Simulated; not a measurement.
**WS2: Ni on a W site**

These are results of DFT PBE, scalar-relativistic, plane waves, PAW, not measurements. Run with 420 eV cutoff, 2×2×2 k-mesh, shifted by half a step, Gaussian smearing of 0.01 eV, collinear spin.

Host crystal, relaxed:

```
W S
1.0
     1.59387    0.92022    7.47445
    -1.59387    0.92022    7.47445
     0.00000   -1.84045    7.47445
W S
1 2
Direct
  0.00068 0.00068 0.00068
  0.40407 0.40407 0.40407
  0.26395 0.26395 0.26395
```

Supercell of 48 atoms, rows in host cell vectors: 1 1 -3; 1 -3 1; -3 1 1. Atoms relax at the host's cell, keeping the symmetry that the supercell leaves at the site. The cell is small, so energies carry finite-size errors of tenths of an eV. The host's Kohn–Sham gap is 1.64 eV.

Spin-orbit coupling is left out, which matters for the bands and energies of heavy elements.

Defect: Ni on a W site, charge 0.

Command:

```bash
dft run input.yaml --threads 4 --pin off --max-ram 10240MiB --backend cpu --events-out ev --progress --plain --runs-dir out
```

The input:

```yaml
crystal:
  lattice:
    - [0.0, 7.3617871071, -7.4744493696]
    - [6.375494652, -3.6808935536, -7.4744493696]
    - [-6.375494652, -3.6808935536, -7.4744493696]
  atoms:
    - { symbol: Ni, position: [0.9993225509, 0.2493225509, 0.7493225509], spin: 2.0 }
    - { symbol: W, position: [0.2493225509, 0.9993225509, 0.7493225509] }
    - { symbol: W, position: [0.4993225509, 0.7493225509, 0.7493225509] }
    - { symbol: W, position: [0.9993225509, 0.4993225509, 0.4993225509] }
    - { symbol: W, position: [0.7493225509, 0.4993225509, 0.7493225509] }
    - { symbol: W, position: [0.2493225509, 0.2493225509, 0.4993225509] }
    - { symbol: W, position: [0.4993225509, 0.9993225509, 0.4993225509] }
    - { symbol: W, position: [0.9993225509, 0.7493225509, 0.2493225509] }
    - { symbol: W, position: [0.7493225509, 0.7493225509, 0.4993225509] }
    - { symbol: W, position: [0.2493225509, 0.4993225509, 0.2493225509] }
    - { symbol: W, position: [0.4993225509, 0.2493225509, 0.2493225509] }
    - { symbol: W, position: [0.9993225509, 0.9993225509, 0.9993225509] }
    - { symbol: W, position: [0.7493225509, 0.9993225509, 0.2493225509] }
    - { symbol: W, position: [0.2493225509, 0.7493225509, 0.9993225509] }
    - { symbol: W, position: [0.4993225509, 0.4993225509, 0.9993225509] }
    - { symbol: W, position: [0.7493225509, 0.2493225509, 0.9993225509] }
    - { symbol: S, position: [0.5959257297, 0.8459257297, 0.3459257297] }
    - { symbol: S, position: [0.8459257297, 0.5959257297, 0.3459257297] }
    - { symbol: S, position: [0.0959257297, 0.3459257297, 0.3459257297] }
    - { symbol: S, position: [0.5959257297, 0.0959257297, 0.0959257297] }
    - { symbol: S, position: [0.3459257297, 0.0959257297, 0.3459257297] }
    - { symbol: S, position: [0.8459257297, 0.8459257297, 0.0959257297] }
    - { symbol: S, position: [0.0959257297, 0.5959257297, 0.0959257297] }
    - { symbol: S, position: [0.5959257297, 0.3459257297, 0.8459257297] }
    - { symbol: S, position: [0.3459257297, 0.3459257297, 0.0959257297] }
    - { symbol: S, position: [0.8459257297, 0.0959257297, 0.8459257297] }
    - { symbol: S, position: [0.0959257297, 0.8459257297, 0.8459257297] }
    - { symbol: S, position: [0.5959257297, 0.5959257297, 0.5959257297] }
    - { symbol: S, position: [0.3459257297, 0.5959257297, 0.8459257297] }
    - { symbol: S, position: [0.8459257297, 0.3459257297, 0.5959257297] }
    - { symbol: S, position: [0.0959257297, 0.0959257297, 0.5959257297] }
    - { symbol: S, position: [0.3459257297, 0.8459257297, 0.5959257297] }
    - { symbol: S, position: [0.7360517194, 0.9860517194, 0.4860517194] }
    - { symbol: S, position: [0.9860517194, 0.7360517194, 0.4860517194] }
    - { symbol: S, position: [0.2360517194, 0.4860517194, 0.4860517194] }
    - { symbol: S, position: [0.7360517194, 0.2360517194, 0.2360517194] }
    - { symbol: S, position: [0.4860517194, 0.2360517194, 0.4860517194] }
    - { symbol: S, position: [0.9860517194, 0.9860517194, 0.2360517194] }
    - { symbol: S, position: [0.2360517194, 0.7360517194, 0.2360517194] }
    - { symbol: S, position: [0.7360517194, 0.4860517194, 0.9860517194] }
    - { symbol: S, position: [0.4860517194, 0.4860517194, 0.2360517194] }
    - { symbol: S, position: [0.9860517194, 0.2360517194, 0.9860517194] }
    - { symbol: S, position: [0.2360517194, 0.9860517194, 0.9860517194] }
    - { symbol: S, position: [0.7360517194, 0.7360517194, 0.7360517194] }
    - { symbol: S, position: [0.4860517194, 0.7360517194, 0.9860517194] }
    - { symbol: S, position: [0.9860517194, 0.4860517194, 0.7360517194] }
    - { symbol: S, position: [0.2360517194, 0.2360517194, 0.7360517194] }
    - { symbol: S, position: [0.4860517194, 0.9860517194, 0.7360517194] }
  host:
    lattice:
      - [1.593873663, 0.9202233884, 7.4744493696]
      - [-1.593873663, 0.9202233884, 7.4744493696]
      - [0.0, -1.8404467768, 7.4744493696]
    atoms:
      - { symbol: W, position: [0.0006774491, 0.0006774491, 0.0006774491] }
      - { symbol: S, position: [0.4040742703, 0.4040742703, 0.4040742703] }
      - { symbol: S, position: [0.2639482806, 0.2639482806, 0.2639482806] }
basis:
  ecutwfc: 420
  xc_grid: 2
kpoints:
  mp_grid: { grid: [2, 2, 2], shift: [0.5, 0.5, 0.5] }
hamiltonian:
  xc: pbe
scf:
  occupations: { method: gaussian, width: 0.01 }
output:
  forces: true
  stress: false
  eigenvalues: true
  populations: true
  charged_corrections:
    defect_position: [0.99932255, 0.24932255, 0.74932255]
    epsilon: [[11.5894, 0.0, 0.0], [0.0, 11.5894, 0.0], [0.0, 0.0, 3.2073]]
  write_density: true
  write_potential: true
  elf: true
  volumetric_format: npy
magnetization:
  spin_polarized: true
relax:
  adjacent_minimum: "off"
  f_tol: 0.025
  max_steps: 45
```

From the output:

```
Warning: RAYON_NUM_THREADS=4 ignored (pool sized by the plan → 4); use --threads N
Crystal: 48 atoms, lattice volume = 1052.441 Å³
Basis set: ecut = 420 eV, 20557 PW (Γ), exchange–correlation on 144×144×144 points (8 copies of the dense FFT grid, shifted against one another)
Bands: 259, of which v1, the nominal top of the filled ones, is band 210 counted from 1 (209 counted from 0)
Symmetry: 6 space group operations
Space group: R3m (ITA 160), of the structure as read, at distance tolerance 1.0e-4 Å
k-points: 2 of 8 (time reversal used)
relax step   1: F+E_penalty+E_count = -190513.22571014 eV  Δ(F+E_penalty+E_count) = +0.000e0 eV  max|allowed force component| = 3.648e-1 eV/Å  Δτ_max = 0.0000 Å
relax step   2: F+E_penalty+E_count = -190513.15625367 eV  Δ(F+E_penalty+E_count) = +6.946e-2 eV  max|allowed force component| = 4.245e-1 eV/Å  Δτ_max = 0.0814 Å
relax step   3: F+E_penalty+E_count = -190513.30065705 eV  Δ(F+E_penalty+E_count) = -7.495e-2 eV  max|allowed force component| = 2.824e-2 eV/Å  Δτ_max = 0.0365 Å
relax step   4: F+E_penalty+E_count = -190513.30086103 eV  Δ(F+E_penalty+E_count) = -2.040e-4 eV  max|allowed force component| = 5.122e-3 eV/Å  Δτ_max = 0.0009 Å
SCF converged after 7 iterations
Free energy (F): -190513.300861 eV
E sigma→0 (E₀):  -190513.300861 eV
Fermi energy:    8.373365 eV
```

The relaxation gained 0.08 eV in 4 steps. It took 3.3 min on 4 threads of Intel(R) Xeon(R) Platinum 8488C (Sapphire Rapids), on a shared host, peak memory 5 GiB.